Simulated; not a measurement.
A plane-wave DFT run (scalar-relativistic PAW potentials unless the input names others): input and command.

```yaml
crystal:
  lattice:
    - [5.76994935, -4.579961815, -0.02366177]
    - [5.68955871, 4.480914295, 0.15739823]
    - [0.1364462, 0.2276, 11.671328]
  atoms:
    - { symbol: Ba, position: [0.7116638575, 0.705053894, -0.0023347979] }
    - { symbol: Ba, position: [0.290032371, 0.2933108422, 0.5029086116] }
    - { symbol: Ba, position: [0.2939627799, 0.2983171376, 0.0002161687] }
    - { symbol: Ba, position: [0.7085227496, 0.7066780573, 0.4974024605] }
    - { symbol: Ba, position: [0.8668776132, 0.1348455354, 0.2499586995] }
    - { symbol: Ba, position: [0.1331590087, 0.8679150454, 0.7493681898] }
    - { symbol: Pb, position: [0.0104676041, 0.5845004396, 0.2486063269] }
    - { symbol: Pb, position: [0.9824047032, 0.41577052, 0.7506652021] }
    - { symbol: Pb, position: [0.5864794822, 0.0110813534, 0.7519235501] }
    - { symbol: Pb, position: [0.4120196118, 0.98851351, 0.2504771529] }
    - { symbol: Pb, position: [0.8042386235, 0.1967995691, 0.5538499473] }
    - { symbol: Pb, position: [0.1952269944, 0.8015813255, 0.0531276274] }
    - { symbol: Pb, position: [0.1995458815, 0.8041173783, 0.4468723726] }
    - { symbol: Pb, position: [0.8036766927, 0.1946933988, 0.9473205272] }
    - { symbol: Pb, position: [0.4614962731, 0.5389233073, 0.2503514938] }
    - { symbol: Pb, position: [0.5402277546, 0.4578984781, 0.7492864675] }
basis:
  ecutwfc: "350 eV"
kpoints:
  mp_grid: { grid: [6, 6, 4] }
hamiltonian:
  xc: pbe
scf:
  occupations: { method: gaussian, width: 0.1 }
output:
  forces: true
  eigenvalues: true
  stress: true
```

```bash
dft run input.yaml --threads 4 --pin off --max-ram 7168MiB --backend cpu --events-out ev --progress --plain --runs-dir out
```

Abridged log:
```
Warning: basis.ecutwfc = 350 eV is below the records' recommended 420 eV, and the density's cutoff is lower with it unless basis.ecutrho_ratio is high enough to keep the records' density cutoff: compare with a run at a higher cutoff
Pseudopotentials: kind: paw
Pseudopotential: Ba, paw, valence charge 10, recommended cutoff 420 eV (normal)
Pseudopotential: Pb, paw, valence charge 14, recommended cutoff 420 eV (normal)
Functional definition: PBE
Crystal: 16 atoms, lattice volume = 605.568 Å³
Basis set: ecut = 350 eV, 8983 PW (Γ), exchange–correlation on 90×90×144 points (8 copies of the dense FFT grid, shifted against one another)
Bands: 120, of which v1, the nominal top of the filled ones, is band 100 counted from 1 (99 counted from 0)
Symmetry: 1 space group operations
Space group: P1 (ITA 1), of the structure as read, at distance tolerance 8.5e-5 Å
k-points: 76 of 144 (time reversal used)
Initial density: superposition of atomic densities (neutral atoms: chi_scale 0, normalization atom), corrected by the library's trained network
Initial wavefunctions: pseudopotential atomic-orbital guess
Functional: x = pbe(κ = 0.804, μ = 0.21951497), c = pbe(β = 0.06672455)
SCF iter   1: F=—  HF=-154769.568360 eV  |F-HF|=—  |Δ(HF+E_count)|=         —  Δρ=1.86e-3  dr2=6.11e-2  ethr=1.77e-3  ⟨swp⟩=10.9  Hψ=49358  notcnv=0
SCF iter   2: F=—  HF=-154769.565851 eV  |F-HF|=—  |Δ(HF+E_count)|=   2.51e-3  Δρ=1.24e-3  dr2=2.99e-2  ethr=3.06e-5  ⟨swp⟩=2.0  Hψ=10964  notcnv=0
SCF iter   3: F=—  HF=-154769.562007 eV  |F-HF|=—  |Δ(HF+E_count)|=   3.84e-3  Δρ=2.57e-4  dr2=1.22e-3  ethr=1.49e-5  ⟨swp⟩=2.0  Hψ=10065  notcnv=0
SCF iter   4: F=—  HF=-154769.562001 eV  |F-HF|=—  |Δ(HF+E_count)|=   6.42e-6  Δρ=1.17e-4  dr2=3.01e-4  ethr=6.09e-7  ⟨swp⟩=2.2  Hψ=10819  notcnv=0
SCF iter   5: F=—  HF=-154769.561977 eV  |F-HF|=—  |Δ(HF+E_count)|=   2.35e-5  Δρ=3.07e-5  dr2=1.39e-5  ethr=1.51e-7  ⟨swp⟩=2.0  Hψ=9829  notcnv=0
SCF iter   6: F=—  HF=-154769.562029 eV  |F-HF|=—  |Δ(HF+E_count)|=   5.14e-5  Δρ=9.86e-6  dr2=9.24e-7  ethr=6.94e-9  ⟨swp⟩=2.0  Hψ=11810  notcnv=0
SCF iter   7: F=—  HF=-154769.562029 eV  |F-HF|=—  |Δ(HF+E_count)|=   2.43e-7  Δρ=3.24e-6  dr2=1.19e-7  ethr=4.62e-10  ⟨swp⟩=3.0  Hψ=15708  notcnv=0
SCF iter   8: F=-154769.562029 eV  HF=-154769.562029 eV  |F-HF|=2.62e-9  |Δ(HF+E_count)|=   1.80e-8  Δρ=8.32e-7  dr2=9.52e-9  ethr=5.00e-11  ⟨swp⟩=11.0  Hψ=41659  notcnv=0
SCF 1 converged in 8 iterations: F = -154769.562029 eV  dr2 = 9.52e-9
SCF converged after 8 iterations
Free energy (F): -154769.562029 eV
Harris-Foulkes:  -154769.562029 eV  (|F-HF|=2.62e-9)
Internal energy: -154769.521712 eV  (E = F + TS)
E sigma→0 (E₀):  -154769.541870 eV
Entropy (-TS):   -0.040317 eV (-2.520 meV/atom)
Fermi energy:    9.079718 eV
--- Forces (eV/Å), atoms counted from 1 ---
  atom   1  Ba    -0.14094103     0.04864753     0.10286994
  atom   2  Ba     0.02462208    -0.05517967    -0.02725917
  atom   3  Ba    -0.02950312    -0.04509697    -0.04232481
  atom   4  Ba     0.03814458     0.04949241     0.03677758
  atom   5  Ba    -0.04397285     0.04501187     0.00535648
  atom   6  Ba    -0.00951087    -0.11242477     0.03420639
  atom   7  Pb     0.15881618    -0.05339400     0.10315987
  atom   8  Pb     0.00050436    -0.03838469    -0.05084714
  atom   9  Pb     0.03106227    -0.06597639    -0.07600070
  atom  10  Pb    -0.01493102     0.05089076    -0.05422429
  atom  11  Pb    -0.04016187     0.05769158     0.02703851
  atom  12  Pb     0.14718858     0.06047084     0.09422583
  atom  13  Pb    -0.07775451    -0.03441193    -0.07497011
  atom  14  Pb    -0.03539928    -0.05664143    -0.07491167
  atom  15  Pb    -0.07353589    -0.01686433     0.07924123
  atom  16  Pb     0.06537450     0.16617664    -0.08233785
--- Stress (GPa, compression-positive) ---
       -0.076804       0.398567      -0.398298
        0.398567       0.790915      -0.705869
       -0.398298      -0.705869      -0.260150
  P = ⅓ Tr σ = 0.1513 GPa (1.513 kbar)
```

Apart from outputs and empty bands, the input differs from a reference run on usual settings in basis.ecutwfc: 420 → "350 eV". The reference, at the same geometry (not necessarily relaxed), gave pressure 0.15 GPa, largest force 0.197 eV/Å, no gap on the mesh. This run converged in 8 SCF iterations (reference: 8) with an energy at zero smearing 1.26 meV/atom above the reference's, pressure 0.15 GPa, largest force 0.197 eV/Å, no gap on the mesh. Its cutoff is looser than usual, and the result moved.

The run took 52 s on 4 threads of Intel(R) Xeon(R) 6975P-C (Granite Rapids) (shared host), peak memory 3.2 GiB.